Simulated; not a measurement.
The cell is COD entry 1523302, as deposited and not checked against the literature; nothing was relaxed.

Input and log of a run on LiPt: DFT, PBE, all-electron LAPW, scalar-relativistic.

Command: `dft run input.yaml --threads 1 --pin off --max-ram 2048MiB --backend cpu --events-out ev --progress --plain --runs-dir out` The run took 2.6 min on 1 thread of Arm Neoverse N1 (shared host), peak memory 0.65 GiB.

```yaml
crystal:
  lattice:
    - [2.7280011685, 0.0, 0.0]
    - [-1.3640005842, 2.3625183135, 0.0]
    - [0.0, 0.0, 4.226]
  atoms:
    - { symbol: Li, position: [0.0, 0.0, 0.5] }
    - { symbol: Pt, position: [0.6666666667, 0.3333333333, 0.0] }
kpoints:
  mp_grid: { grid: [17, 17, 10] }
  band_path:
    path:
      - [0.0, 0.0, 0.0]
      - [0.5, 0.0, 0.0]
      - [0.3333333333, 0.3333333333, 0.0]
      - [0.0, 0.0, 0.0]
      - [0.0, 0.0, 0.5]
      - [0.5, 0.0, 0.5]
      - [0.3333333333, 0.3333333333, 0.5]
      - [0.0, 0.0, 0.5]
      - [0.5, 0.0, 0.5]
    npoints: 14
scf:
  occupations: { method: fermi_dirac, width: 0.03 }
hamiltonian:
  xc: pbe
  pseudopotentials: { kind: all_electron, lapw: { basis_error: 0.0005 } }
output:
  forces: true
  stress: true
  eigenvalues: true
  fatbands: true
  populations: true
  dos: { projected: true, de: 0.2, e_range: [-14, 8] }
```

The log:

```
Li: projections on atomic orbitals take those of the free atom 1s2 2s1, of charge +0.00 (hamiltonian.pseudopotentials.projection_atoms)
Pt: projections on atomic orbitals take those of the free atom 1s2 2s2 2p6 3s2 3p6 3d10 4s2 4p6 4d10 4f14 5s2 5p6 5d9 6s1, of charge +0.00 (hamiltonian.pseudopotentials.projection_atoms)
LAPW: plane waves up to 8.901 Å⁻¹, error target 5.0e-4 eV per atom; small_component_spin mean_spin; Li in spheres of 1.271 Å, 3 of its electrons in bands, Dirac shells []; Pt in spheres of 1.364 Å, 42 of its electrons in bands, Dirac shells []
Engine: dft
Pseudopotentials: kind: all_electron
Pseudopotential: Li, LAPW, valence charge 3, Koelling and Harmon's equation, gaussian nucleus
Pseudopotential: Pt, LAPW, valence charge 42, Koelling and Harmon's equation, gaussian nucleus
Functional definition: PBE
  parameter kappa = 0.804
  parameter beta = 0.06672455060314922
  exchange = pbe_x(kappa = kappa, mu = beta*pi^2/3)
  correlation = pbe_c(beta = beta)
Crystal: 2 atoms, lattice volume = 27.236 Å³
Basis set: ecut = 301.8510820366416 eV, 311 PW (Γ), exchange–correlation at level 2
Bands: 27, of which v1, the nominal top of the filled ones, is band 23 counted from 1 (22 counted from 0)
Symmetry: 12 space group operations
Space group: P-6m2 (ITA 187), of the structure as read, at distance tolerance 3.0e-5 Å
k-points: 198 of 2890 (time reversal used)
Non-local potential: Li, projectors of the file, none
Non-local potential: Pt, projectors of the file, none
Initial density: superposition of atomic densities (chi_scale 0.1, normalization cell, long waves kept (reshape's long-wave potential 0.00 eV rms))
Initial wavefunctions: plane waves of lowest kinetic energy (no species holds an atomic orbital)
Functional: x = pbe(κ = 0.804, μ = 0.2195149727645171), c = pbe(β = 0.06672455060314922)
iter 1 solved again at ethr=2.72e-3 eV; its pass at ethr=1.00e-1 eV (dr2=1.22e0 eV) is discarded
SCF iter   1: F=—  HF=-501164.028126 eV  |F-HF|=—  |Δ(HF+E_count)|=         —  Δρ=4.77e-2  dr2=1.22e0  ethr=2.72e-3  ⟨swp⟩=2.0  Hψ=34290  notcnv=0
preconditioner: auto → LDOS  [metal: Δε(μ)=0.006 eV  Ē_g=10.239 eV  σ=0.030 eV  W_gap=0.05  n_scr=8 (ndim 8)  ℏωp=23.6 eV  f_vac=0.105  D(μ)=1.92/eV (n_scr^D=22)  β→1.0]
iter 2 solved again at ethr=3.03e-5 eV; its pass at ethr=2.72e-3 eV (dr2=1.36e-2 eV) is discarded
SCF iter   2: F=—  HF=-501163.354012 eV  |F-HF|=—  |Δ(HF+E_count)|=   6.74e-1  Δρ=1.31e-2  dr2=1.37e-2  ethr=3.03e-5  ⟨swp⟩=2.1  Hψ=27308  notcnv=0
SCF iter   3: F=—  HF=-501163.269201 eV  |F-HF|=—  |Δ(HF+E_count)|=   8.48e-2  Δρ=5.46e-3  dr2=5.70e-3  ethr=3.03e-5  ⟨swp⟩=3.0  Hψ=18261  notcnv=0
SCF iter   4: F=—  HF=-501163.234934 eV  |F-HF|=—  |Δ(HF+E_count)|=         —  Δρ=2.05e-3  dr2=7.76e-4  ethr=1.27e-5  ⟨swp⟩=3.0  Hψ=16777  notcnv=0
the basis was enlarged: its passes take 669.7 KiB over the memory plan, 1 of 1 planned eigensolver slots
SCF iter   5: F=—  HF=-501163.234821 eV  |F-HF|=—  |Δ(HF+E_count)|=   1.13e-4  Δρ=5.56e-4  dr2=6.07e-5  ethr=1.72e-6  ⟨swp⟩=2.2  Hψ=15556  notcnv=0
SCF iter   6: F=—  HF=-501163.234888 eV  |F-HF|=—  |Δ(HF+E_count)|=   6.72e-5  Δρ=6.15e-5  dr2=8.94e-7  ethr=1.35e-7  ⟨swp⟩=3.0  Hψ=16109  notcnv=0
SCF iter   7: F=-501163.234889 eV  HF=-501163.234889 eV  |F-HF|=2.91e-10  |Δ(HF+E_count)|=   1.19e-6  Δρ=7.16e-6  dr2=1.37e-8  ethr=1.99e-9  ⟨swp⟩=3.0  Hψ=16479  notcnv=0
SCF 1 converged in 7 iterations: F = -501163.234889 eV  dr2 = 1.37e-8
NSCF: frozen V_eff on 113 k-points
SCF converged after 7 iterations
Free energy (F): -501163.234889 eV
Harris-Foulkes:  -501163.234889 eV  (|F-HF|=2.91e-10)
Internal energy: -501163.233053 eV  (E = F + TS)
E sigma→0 (E₀):  -501163.233971 eV
Entropy (-TS):   -0.001836 eV (-0.918 meV/atom)
Fermi energy:    17.224614 eV
--- Per-component energies (eV) ---
  E_band       = -3836.978586
  E_kinetic    = 569095.141863
  E_xc         = -9746.086353
  E_electrostatic = -1060512.288563  (all electrons and nuclei)
  E_smearing   = -0.001836  (= −TS)
  E_closure    = 0.000000  (closes the sum)
  E_atoms      = -501154.002460  (free atoms, spherical and without spin; not in F)
  Σ components = -501163.234889   (vs F -501163.234889, Δ=0.00e0)
  Basis errors (estimates in eV, not in F): energy 7.5e-5 per atom: plane waves 5.8e-5 (3.0e-5 summed), levels above the bands 5.8e-173, relativity 7.6e-9, radial functions 1.7e-5, core shells 1.7e-7; eigenvalues (radial functions only) 7.5e-7; not estimated: angular momenta, meshes, grids; target (lapw.basis_error) 5.0e-4; muffin-tin radii Li 1.271 Å, Pt 1.364 Å
--- Forces (eV/Å), atoms counted from 1 ---
  atom   1  Li    -0.00000000     0.00000000     0.00000000
  atom   2  Pt    -0.00000000    -0.00000000    -0.00000000
  max |Σ_I F_I| component: 1.27e-17 eV/Å
--- Stress (GPa, compression-positive) ---
        4.282121       0.000000      -0.000000
        0.000000       4.282121      -0.000000
       -0.000000      -0.000000       1.616019
  P = ⅓ Tr σ = 3.3934 GPa (33.934 kbar)
--- Band table (eV; the first three rows and the last of 198) ---
  k-point 0: bands = ["-286.0262", "-286.0262", "-285.9764", "-285.9542", "-285.9542", "-81.1993", "-49.7814", "-49.7767", "-49.7011", "-49.7011", "-49.6969", "-49.6918", "-49.6918", "-35.2826", "-35.2826", "-35.2707", "-28.5875", "8.7905", "12.3529", "13.7772", "13.7772", "16.1780", "16.1780", "17.3467", "24.2661", "32.9132", "33.8447"]
  k-point 1: bands = ["-286.0262", "-286.0262", "-285.9764", "-285.9542", "-285.9542", "-81.1993", "-49.7814", "-49.7767", "-49.7011", "-49.7011", "-49.6969", "-49.6918", "-49.6918", "-35.2826", "-35.2826", "-35.2710", "-28.5871", "8.8104", "12.4080", "13.7785", "13.7785", "16.1725", "16.1725", "17.0800", "24.6361", "32.8750", "33.8466"]
  k-point 2: bands = ["-286.0262", "-286.0262", "-285.9764", "-285.9542", "-285.9542", "-81.1993", "-49.7814", "-49.7767", "-49.7011", "-49.7011", "-49.6969", "-49.6918", "-49.6918", "-35.2826", "-35.2826", "-35.2717", "-28.5860", "8.8624", "12.5775", "13.7818", "13.7818", "16.1582", "16.1582", "16.4242", "25.5969", "32.7719", "33.8229"]
  k-point 197: bands = ["-286.0262", "-286.0262", "-285.9764", "-285.9542", "-285.9542", "-81.1677", "-49.7812", "-49.7786", "-49.7006", "-49.7004", "-49.6958", "-49.6933", "-49.6931", "-35.6105", "-35.5575", "-35.2084", "-28.5369", "12.9863", "13.0621", "13.5789", "13.8023", "15.1840", "19.7342", "22.3204", "23.0112", "23.2575", "25.2114"]
--- Löwdin populations: 2 sites ---
  site symbol       q [e]
     0     Li      2.5854
     1     Pt     78.2185
  spilling = 0.002421 (of n_electrons = 81.000000)
```

Spin polarisation is left out, and whether a magnetic state lies lower isn't shown here.
